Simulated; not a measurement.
**Band edges of CsH (Pm-3m)**

```yaml
crystal:
  lattice:
    - [3.72466, 0.00000, 0.00000]
    - [0.00000, 3.72466, 0.00000]
    - [0.00000, 0.00000, 3.72466]
  atoms:
    - { symbol: Cs, position: [0.00000, 0.00000, 0.00000] }
    - { symbol: H, position: [0.50000, 0.50000, 0.50000] }
```

Computed, not measured; unless marked otherwise by PBEsol, all-electron LAPW, scalar-relativistic. k mesh 6×6×6, fixed occupations, basis error target 1 meV/atom. The cell was relaxed by PAW under this functional, which moved its volume by -7 % from the database entry's. This phase needn't be the one found at ambient conditions.

Extrema are searched on a 10×10×10 mesh and refined by Newton steps; masses come from band slopes 0.005 Å⁻¹ away, 1/m* = (1/ħ²) d²E/dk², negative for holes (the finite step makes the lightest masses up to about 3 % heavy). k is in units of the reciprocal vectors.

Problem. Where are the band edges, and is the gap direct?

Solution. The valence maximum lies at R (-0.500, -0.500, -0.500) and the conduction minimum at R (-0.500, -0.500, -0.500), so the Kohn-Sham gap of 2.542 eV is direct. A further conduction extremum at X (0.000, 0.000, -0.500) lies 0.087 eV from the edge (3 equivalent points). A further conduction extremum at Gamma (0.000, 0.000, 0.000) lies 0.702 eV from the edge (1 equivalent point). A further valence extremum at X (0.000, 0.000, -0.500) lies 0.147 eV from the edge (3 equivalent points).

Problem. Several bands lie at or near the electron edge, or its surface isn't an ellipsoid. What are the masses by direction?

Solution. 

```csv
direction,branch from the edge,its level at the point (eV from the edge),m*/mₑ
100,1,0.000,0.518
100,2,0.000,0.518
100,3,0.000,0.246
010,1,0.000,0.518
010,2,0.000,0.518
010,3,0.000,0.246
001,1,0.000,0.518
001,2,0.000,0.518
001,3,0.000,0.246
110,1,0.000,1.13
110,2,0.000,0.518
110,3,0.000,0.196
111,1,0.000,0.81
111,2,0.000,0.81
111,3,0.000,0.183
11-2,1,0.000,0.853
11-2,2,0.000,0.632
11-2,3,0.000,0.193
```

Problem. What are the hole masses at the edge?

Solution. The principal masses are 0.394, 0.394, 0.394 mₑ. One valley has a density-of-states mass (m₁m₂m₃)^(1/3) = 0.394; the direction-averaged conductivity mass 3/Σ(1/mᵢ) is 0.394 mₑ.

Problem. Along the Cartesian direction 110 the conduction slope is 0.03377 eV·Å one step out. What is it four steps out, and what does that say?

Solution. 0.1351 eV·Å, 4.000 times the first; a parabola would give 4, so the band is nearly parabolic here.

Problem. What electronic dielectric constant and refractive index follow from the same bands (independent particles)?

Solution. ε∞ = (4.17, 4.17, 4.17), so n ≈ √ε∞ = 2.04 (mean over directions) well under the gap and the normal reflectivity is ((n − 1)/(n + 1))² = 0.117. Local fields, left out here, lower ε∞ by several per cent.

Problem. What gap does PAW give in the same cell?

Solution. 2.542 eV, 0 meV from the LAPW value.

Problem. Cells strained by ±0.5 % (all lengths, zz alone, equal engineering shears γ in yz, zx, xy; ions relaxed) give deformation potentials. How do the edge levels move, in eV per unit strain against the centre of the top valence set?

Solution. 

```csv
point,k,side,bands,level (eV),d/dlnV,d/dε_zz,d/dγ,split/ε_zz,split/γ
Gamma,0.00 0.00 0.00,valence,1,-2.088,0.34,0.34,0.00*,–,–
Gamma,0.00 0.00 0.00,conduction,2,3.244,-0.14,-0.14,0.00*,1.28,0.00
R,0.50 0.50 0.50,valence,1,0.000,0.00,0.00,0.00,–,–
X,0.00 0.00 0.50,valence,1,-0.147,-1.65,-2.18,0.00*,–,–
X,0.00 0.00 0.50,conduction,1,2.629,-2.54,-4.63,0.00*,–,–
X,0.00 0.50 0.00,valence,1,-0.147,-1.65,-1.39,0.00*,–,–
X,0.00 0.50 0.00,conduction,1,2.629,-2.54,-1.49,0.00*,–,–
M,-0.50 -0.50 0.00,valence,1,-1.404,1.77,3.29,0.00,–,–
M,-0.50 -0.50 0.00,conduction,1,4.499,-2.85,0.23,0.00,–,–
M,-0.50 0.00 -0.50,valence,1,-1.404,1.77,1.01,0.00,–,–
M,-0.50 0.00 -0.50,conduction,1,4.499,-2.85,-4.39,0.00,–,–
```

Sets with another level within 0.15 eV are left out, since it mixes in under strain; the reference set stays in any case. Entries marked * vanish by symmetry to first order; what they show is the residue of the finite step. These cells use a basis error target of 0.5 meV/atom.

Limits of these numbers: no spin-orbit coupling on heavy atoms; semilocal gaps are low, and what follows the gap (onsets, screening, light masses) shifts with it; the frozen-core PAW files of the compared runs were fitted under PBE, their cores solved anew for this functional.

Run times: 12 timed runs behind this (inputs of 2 atoms) took 1.9 to 16 s of wall time each (median 4.3 s), on one thread of Intel Xeon Platinum 8488C (Sapphire Rapids). Of these: PBEsol band structure, 16 s. Launch command: `dft run input.yaml --threads 1 --pin off --max-ram 3072MiB --backend cpu --events-out ev --progress --plain --runs-dir out`. The hosts were shared with other jobs. The program was a development build.
